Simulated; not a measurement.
Runs of the program on Cu3N. It takes space group Pm-3m (No. 221, cubic). Conventional cell: a = 3.807 Å, b = 3.807 Å, c = 3.807 Å, α = 90.00°, β = 90.00°, γ = 90.00°. Around Cu (site symmetry 4/mmm) lie 2 N at 1.90 Å. N (site symmetry m-3m) is surrounded by 6 Cu at 1.90 Å.

```csv
task,level,cell,k mesh,cutoff (eV),smearing,points for each segment of the path,atoms under strain,gap on the mesh (eV),pressure (GPa),relaxed volume (Å³/atom)
relaxation of cell and atoms,revPBE+D3(BJ),relaxed,7 × 7 × 7,420,fermi-dirac 0.05 eV,-,-,0.93,0.0,13.37
band structure,HSEsol,as given,4 × 4 × 4,420,fermi-dirac 0.05 eV,4,-,0.91,-2.7,-
relaxation of cell and atoms,PBEsol+D4,relaxed,7 × 7 × 7,420,fermi-dirac 0.05 eV,-,-,0.86,0.0,(a)
band structure,HF,as given,4 × 4 × 4,420,fermi-dirac 0.05 eV,4,-,7.30,14.3,-
band structure,PBEsol0,as given,4 × 4 × 4,420,fermi-dirac 0.05 eV,4,-,1.56,-2.8,-
band structure,r2SCANh,as given,4 × 4 × 4,500,fermi-dirac 0.05 eV,4,-,0.83,-1.0,-
elastic constants,LDA,as given,5 × 5 × 5,420,fixed,-,relaxed,1.43,-8.9,-
band structure,HSE06,as given,4 × 4 × 4,420,fermi-dirac 0.05 eV,4,-,0.94,1.6,-
relaxation of cell and atoms,PBEsol+D3(BJ),relaxed,7 × 7 × 7,420,fermi-dirac 0.05 eV,-,-,0.85,0.0,12.96
relaxation of cell and atoms,revPBE+D4,relaxed,7 × 7 × 7,420,fermi-dirac 0.05 eV,-,-,0.94,0.0,(b)
```

Alike in all rows: potentials or basis built-in PAW; no spin polarisation.

Question: Fill in the values left out.

Answer: (a) 13.10; (b) 13.49.

Caveats: the PAW data sets come from PBE, with cores solved anew for the run's functional, which leaves a small shift of forces and pressure; odd divisions of the mesh miss points on the zone boundary, where band edges often lie, so the gap on the mesh can be too wide (some runs); the thresholds are loose for stress (some runs); the plane-wave basis is chosen anew once the cell has moved, so the energies of steps on either side of that aren't comparable (some runs); the cell is more than 3 GPa from zero pressure, which shifts response properties (some runs).

A k mesh can miss the band edges.

Cost: 10 timed runs behind this (inputs of 4 atoms) took 18 s to 10 min of wall time each (median 3.6 min), on 2 threads of Intel Xeon at 2.5 GHz (Skylake/Cascade Lake). Of these: LDA elastic-constant run, 18 s; revPBE+D4 cell relaxation, 22 s; PBEsol+D3(BJ) cell relaxation, 35 s; HF band structure, 6.7 min; HSEsol band structure, 9 min; PBEsol0 band structure, 10 min. Launch command: `dft run input.yaml --threads 2 --pin off --max-ram 5632MiB --backend cpu --events-out ev --progress --plain --runs-dir out`. The times give a sense of scale, and aren't a controlled comparison. The hosts were shared, and the program was a development build.
